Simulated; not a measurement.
Input and command of a calculation (plane waves; scalar-relativistic PAW potentials unless the input names others):

```yaml
crystal:
  lattice:
    - [2.08348548, 0.0, 0.0]
    - [0.0, 2.08348548, 0.0]
    - [0.0, 0.0, 18.50871369]
  atoms:
    - { symbol: Ru, position: [0.5, 0.5, 0.3214702059] }
    - { symbol: Al, position: [0.0, 0.0, 0.3777541139] }
    - { symbol: Ru, position: [0.5, 0.5, 0.4340380218] }
    - { symbol: Al, position: [0.0, 0.0, 0.4895652445] }
    - { symbol: Ru, position: [0.5, 0.5, 0.5475026899] }
    - { symbol: Al, position: [0.0, 0.0, 0.594989304] }
    - { symbol: H, position: [0.0, 0.0, 0.7319964901] }
basis:
  ecutwfc: 420
kpoints:
  mp_grid: { grid: [10, 10, 1] }
hamiltonian:
  xc: pbesol
scf:
  occupations: { method: gaussian, width: 0.1 }
  max_iter: 50
output:
  forces: true
  eigenvalues: true
  stress: true
efield:
  axis: 3
  dipole_correction: true
  ramp_width: 0.04
```

```bash
dft run input.yaml --threads 1 --pin off --max-ram 2560MiB --backend cpu --events-out ev --progress --plain --runs-dir out
```

Abridged log:
```
Basis set: ecut = 420 eV, 1577 PW (Γ), exchange–correlation on 30×30×250 points (8 copies of the dense FFT grid, shifted against one another)
Bands: 36, of which v1, the nominal top of the filled ones, is band 29 counted from 1 (28 counted from 0)
Symmetry: 8 space group operations
k-points: 21 of 100
SCF iter   1: F=—  HF=-19619.109656 eV  |F-HF|=—  |Δ(HF+E_count)|=         —  Δρ=1.13e0  dr2=8.32e3  ethr=1.77e-3  p=-0.405 e·Å  D=-9.12e-1 V/Å  ΔV_dip=16.89 eV  dr2_dipole=2.46e3  V_vac-E_F(+/−)=22.15/5.35 eV  ⟨swp⟩=63.7  Hψ=18789  notcnv=0  defer=38
efield: sawtooth ramp at fractional position 0.0067 (placed from the atoms, in the widest stretch of the axis that holds none; the zero of the levels goes with the place), width 0.0400; the density the first Hamiltonian is built on has a dipole p = -0.405 e·Å; the dipole correction subtracts the counter field D = -9.12e-1 V/Å, which shifts the + side's vacuum level by +16.89 eV against the − side's; the planar-averaged density in the ramp window peaks in size at 6.7e-3 e/Å³
SCF iter   2: F=—  HF=-49893.676306 eV  |F-HF|=—  |Δ(HF+E_count)|=    3.03e4  Δρ=2.05e0  dr2=1.56e5  ethr=1.77e-3  p=22.960 e·Å  D=5.17e1 V/Å  ΔV_dip=-957.07 eV  dr2_dipole=1.95e5  V_vac-E_F(+/−)=-62.88/894.23 eV  ⟨swp⟩=46.0  Hψ=47210  notcnv=276  defer=145  recentre
SCF iter   3: F=—  HF=-19831.013742 eV  |F-HF|=—  |Δ(HF+E_count)|=    3.01e4  Δρ=1.36e0  dr2=1.76e4  ethr=1.77e-3  p=1.419 e·Å  D=3.20e0 V/Å  ΔV_dip=-59.15 eV  dr2_dipole=5.03e3  V_vac-E_F(+/−)=7.71/66.54 eV  ⟨swp⟩=40.2  Hψ=27682  notcnv=5  defer=134
SCF iter   4: F=—  HF=-19194.930845 eV  |F-HF|=—  |Δ(HF+E_count)|=    6.36e2  Δρ=5.93e-1  dr2=4.28e3  ethr=1.77e-3  p=-1.915 e·Å  D=-4.31e0 V/Å  ΔV_dip=79.82 eV  dr2_dipole=3.51e3  V_vac-E_F(+/−)=63.82/-15.26 eV  ⟨swp⟩=30.0  Hψ=18733  notcnv=0  defer=96
SCF iter   5: F=—  HF=-19007.663346 eV  |F-HF|=—  |Δ(HF+E_count)|=    1.87e2  Δρ=5.01e-1  dr2=3.44e2  ethr=1.77e-3  p=-0.636 e·Å  D=-1.43e0 V/Å  ΔV_dip=26.52 eV  dr2_dipole=3.20e0  V_vac-E_F(+/−)=38.30/12.54 eV  ⟨swp⟩=23.0  Hψ=10663  notcnv=0  defer=97
SCF iter   6: F=—  HF=-19086.624953 eV  |F-HF|=—  |Δ(HF+E_count)|=    7.90e1  Δρ=4.72e-1  dr2=5.20e3  ethr=1.77e-3  p=-1.764 e·Å  D=-3.97e0 V/Å  ΔV_dip=73.52 eV  dr2_dipole=3.58e3  V_vac-E_F(+/−)=38.77/-33.53 eV  ⟨swp⟩=22.4  Hψ=10642  notcnv=0  defer=72  recentre
SCF iter   7: F=—  HF=-18948.756954 eV  |F-HF|=—  |Δ(HF+E_count)|=    1.38e2  Δρ=2.34e-1  dr2=8.24e2  ethr=1.77e-3  p=-0.806 e·Å  D=-1.81e0 V/Å  ΔV_dip=33.59 eV  dr2_dipole=4.09e2  V_vac-E_F(+/−)=31.19/0.01 eV  ⟨swp⟩=19.5  Hψ=8163  notcnv=0  defer=92
SCF iter   8: F=—  HF=-19113.523920 eV  |F-HF|=—  |Δ(HF+E_count)|=    1.65e2  Δρ=5.29e-1  dr2=7.52e3  ethr=1.77e-3  p=-0.836 e·Å  D=-1.88e0 V/Å  ΔV_dip=34.85 eV  dr2_dipole=6.18e3  V_vac-E_F(+/−)=13.48/-19.74 eV  ⟨swp⟩=19.6  Hψ=9028  notcnv=0  defer=98  recentre
   ...
SCF iter  17: F=—  HF=-18918.370456 eV  |F-HF|=—  |Δ(HF+E_count)|=   1.57e-3  Δρ=7.63e-4  dr2=8.73e-3  ethr=1.69e-5  p=-0.051 e·Å  D=-1.14e-1 V/Å  ΔV_dip=2.12 eV  dr2_dipole=8.34e-3  V_vac-E_F(+/−)=6.00/3.88 eV  ⟨swp⟩=4.6  Hψ=1370  notcnv=0  defer=45
SCF iter  18: F=—  HF=-18918.370364 eV  |F-HF|=—  |Δ(HF+E_count)|=   9.21e-5  Δρ=3.82e-4  dr2=9.46e-4  ethr=1.50e-5  p=-0.052 e·Å  D=-1.18e-1 V/Å  ΔV_dip=2.18 eV  dr2_dipole=7.92e-4  V_vac-E_F(+/−)=6.01/3.83 eV  ⟨swp⟩=2.5  Hψ=916  notcnv=0  defer=44
SCF iter  19: F=—  HF=-18918.370371 eV  |F-HF|=—  |Δ(HF+E_count)|=   6.25e-6  Δρ=1.90e-4  dr2=1.38e-4  ethr=1.63e-6  p=-0.053 e·Å  D=-1.20e-1 V/Å  ΔV_dip=2.22 eV  dr2_dipole=3.44e-5  V_vac-E_F(+/−)=6.01/3.79 eV  ⟨swp⟩=3.5  Hψ=1062  notcnv=0  defer=43
SCF iter  20: F=—  HF=-18918.370381 eV  |F-HF|=—  |Δ(HF+E_count)|=   1.07e-5  Δρ=1.23e-4  dr2=1.15e-4  ethr=2.39e-7  p=-0.054 e·Å  D=-1.22e-1 V/Å  ΔV_dip=2.26 eV  dr2_dipole=6.62e-5  V_vac-E_F(+/−)=6.02/3.76 eV  ⟨swp⟩=5.9  Hψ=1872  notcnv=0  defer=43
SCF iter  21: F=—  HF=-18918.370380 eV  |F-HF|=—  |Δ(HF+E_count)|=   1.36e-6  Δρ=6.15e-5  dr2=2.61e-5  ethr=1.98e-7  p=-0.054 e·Å  D=-1.22e-1 V/Å  ΔV_dip=2.27 eV  dr2_dipole=1.11e-5  V_vac-E_F(+/−)=6.02/3.75 eV  ⟨swp⟩=1.4  Hψ=760  notcnv=0  defer=43
SCF iter  22: F=—  HF=-18918.370523 eV  |F-HF|=—  |Δ(HF+E_count)|=   1.44e-4  Δρ=1.67e-5  dr2=9.90e-7  ethr=4.50e-8  p=-0.055 e·Å  D=-1.23e-1 V/Å  ΔV_dip=2.27 eV  dr2_dipole=1.52e-7  V_vac-E_F(+/−)=6.02/3.74 eV  ⟨swp⟩=3.8  Hψ=1153  notcnv=0  defer=43
SCF iter  23: F=—  HF=-18918.370523 eV  |F-HF|=—  |Δ(HF+E_count)|=   5.08e-7  Δρ=8.26e-6  dr2=1.73e-7  ethr=1.71e-9  p=-0.055 e·Å  D=-1.23e-1 V/Å  ΔV_dip=2.28 eV  dr2_dipole=6.96e-9  V_vac-E_F(+/−)=6.02/3.74 eV  ⟨swp⟩=10.3  Hψ=2603  notcnv=0  defer=43
SCF iter  24: F=-18918.370524 eV  HF=-18918.370524 eV  |F-HF|=1.84e-8  |Δ(HF+E_count)|=   1.23e-6  Δρ=3.07e-6  dr2=1.64e-8  ethr=1.72e-10  p=-0.055 e·Å  D=-1.23e-1 V/Å  ΔV_dip=2.28 eV  dr2_dipole=4.94e-9  V_vac-E_F(+/−)=6.02/3.74 eV  ⟨swp⟩=48.3  Hψ=11783  notcnv=0
WARN: efield: at this solve's end the planar-averaged density reaches 1.11e-4 e/Å³ inside the ramp window [0.9527, 0.1008] (bound 1e-5 e/Å³); the window's nearer edge stands 4.09 Å from this solve's nearest atom along the axis. Its work functions, free energy, forces, stress, dipole, levels and responses can be off, and this figure does not tell by how much. The cell may have no vacuum along `efield.axis`. A short vacuum, a low `basis.ecutwfc` or `basis.ecutrho_ratio` and negative occupations (`scf.occupations.method`) can put density there. See the manual's quickstart, § The vacuum guard
SCF 1 converged in 24 iterations: F = -18918.370524 eV  dr2 = 1.64e-8
SCF converged after 24 iterations
Free energy (F): -18918.370524 eV
Harris-Foulkes:  -18918.370524 eV  (|F-HF|=1.84e-8)
Internal energy: -18918.352164 eV  (E = F + TS)
E sigma→0 (E₀):  -18918.361344 eV
Entropy (-TS):   -0.018360 eV (-2.623 meV/atom)
Fermi energy:    15.591659 eV
Dipole field:    D = -0.123129 V/Å  (p = -0.054671 e·Å, saw-weighted, corrected)
Work function:   Φ+ = 6.0175 eV   Φ− = 3.7383 eV
Levels:          The Fermi level and band energies are counted from a zero that moves with the ramp; work functions are not
Vacuum region:   at the solve's end the planar-averaged density reaches 1.11e-4 e/Å³ inside the ramp window [0.9527, 0.1008] (bound 1e-5 e/Å³)
--- Forces (eV/Å), atoms counted from 1 ---
  atom   1  Ru     0.00000000     0.00000000   -50.10392960
  atom   2  Al     0.00000000     0.00000000    -5.74449756
  atom   3  Ru     0.00000000     0.00000000    -1.03426816
  atom   4  Al     0.00000000     0.00000000    -0.61650198
  atom   5  Ru     0.00000000     0.00000000     6.44379561
  atom   6  Al     0.00000000     0.00000000    51.62354548
  atom   7  H      0.00000000     0.00000000    -0.56786955
--- Stress (GPa, compression-positive) ---
      644.166465       0.000000       0.000000
        0.000000     644.166465       0.000000
        0.000000       0.000000     546.253642
  P = ⅓ Tr σ = 611.5289 GPa (6115.289 kbar)
```

**Question.** The run was meant for a cell not far from equilibrium. What is wrong with this input?

**Answer.** The fault is a lattice far too small (lattice vectors times 0.700). Setting it back cures it. The run converged all the same, with an energy at zero smearing 16.9 eV/atom above the reference's, pressure 611.53 GPa (averaged over a cell that holds vacuum), largest force 51.624 eV/Å, no gap on the mesh, so convergence alone doesn't show that an input is right. A reference run of the cell with lattice vectors 2.9764 0.0000 0.0000; 0.0000 2.9764 0.0000; 0.0000 0.0000 26.4410 Å and the atoms in their places converged with pressure -1.88 GPa (averaged over a cell that holds vacuum), largest force 0.755 eV/Å, no gap on the mesh.

The run took 2.1 min on 1 thread of Intel(R) Xeon(R) Processor @ 2.50GHz (Skylake/Cascade Lake), with other jobs on the host, peak memory 0.36 GiB.